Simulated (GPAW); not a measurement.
CuO:

```
CELL_PARAMETERS angstrom
1.99097 -2.15355 0.00000
1.99097 2.15355 0.00000
0.00000 0.00000 5.15593
ATOMIC_POSITIONS crystal
Cu 0.50000 0.00000 0.00000
Cu 0.00000 0.50000 0.50000
O 0.50000 0.50000 0.25000
O 0.50000 0.50000 0.75000
```

Measurements of this composition are mostly on another form, of space group No. 15.

Base run:

```yaml
Program: GPAW 26.7.0
Functional: PBEsol
Potentials_or_basis: PAW data sets generated in the run's folder for this functional
Cutoff: 800 eV
Basis: pw
k_mesh: 7 × 7 × 4
Occupations: fermi-dirac, width 0.05 eV
Spin: no spin polarisation
```

Its results: pressure -3.7 GPa.

Problem. The run is repeated on the same cell with these changes: hubbard terms from none to Cu d U = 8 eV. What comes out?

Solution. Pressure -4.3 GPa.

Caveats: with this Cu data set, volumes or pressures lay over 1.5 % or 2 GPa off other programs in two to four cells of ten; the run has no spin polarisation; U without spin polarisation on a metal has little footing (some runs).

Wall times with 4 atoms in the input: PBEsol+U band structure, 2.6 min; PBEsol band structure, 2.6 min. They ran on one thread of Arm Neoverse V2. Each time covers all that its run computed. The hosts were shared, so the times are rough.
